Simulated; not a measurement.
What internal relaxation does to the elastic constants of GePt₃

Level of theory: DFT LDA, scalar-relativistic, plane waves, PAW. Settings: 420 eV plane-wave cutoff, Γ-centred 8×8×10 mesh, Fermi-Dirac smearing of 0.15 eV. No spin polarisation.

The cell, relaxed at this level:
```
CELL_PARAMETERS angstrom
3.89626 -3.88638 0.05427
3.89626 3.88638 0.05427
-3.83263 0.00000 3.85640
ATOMIC_POSITIONS crystal
Ge 0.27124 0.27124 0.49820
Ge 0.72876 0.72876 0.50180
Pt 0.26514 0.73486 0.50000
Pt 0.73486 0.26514 0.50000
Pt 0.71967 0.71967 0.04624
Pt 0.28033 0.28033 0.95376
Pt 0.80223 0.19777 0.00000
Pt 0.19777 0.80223 0.00000
```

In a metal, frequencies and elastic constants depend on the k mesh and the smearing, soft modes and shear constants most. Spin–orbit coupling is left out, which can shift energies with elements as heavy as these.

Clamped-ion constants (GPa, Voigt order; atoms follow the strain homogeneously):
C11 = 327.3, C12 = 200.0, C13 = 221.0, C15 = -22.0, C22 = 332.9, C23 = 219.5, C25 = 21.9, C33 = 358.5, C35 = -18.7, C44 = 92.9, C46 = -2.0, C55 = 97.5, C66 = 79.8 GPa; the others vanish.

What are the constants once the atoms relax in each strained cell?

Answers

C11 = 288.8, C12 = 204.6, C13 = 224.3, C15 = -24.4, C22 = 291.6, C23 = 226.9, C25 = -1.5, C33 = 312.7, C35 = -9.4, C44 = 74.5, C46 = 12.8, C55 = 78.2, C66 = 56.4 GPa; the others vanish.
The Voigt shear modulus goes from 79.2 to 57.6 GPa and the Voigt bulk modulus from 255.5 to 245.0 GPa. Relaxation subtracts ΛᵀK⁻¹Λ/V, with Λ the forces that a strain puts on the atoms and K the zone-centre force constants. At a stable cell this can only lower the diagonal constants, and it acts only for strains that share their symmetry with an optical mode; elsewhere, and where the coupling is weak, the constants hardly move.

Cost: 2 runs of about 5.5 core-hours in all, on AMD EPYC (Zen 3), Intel Xeon Processor @ 2.50GHz (Skylake/Cascade Lake) (shared hosts).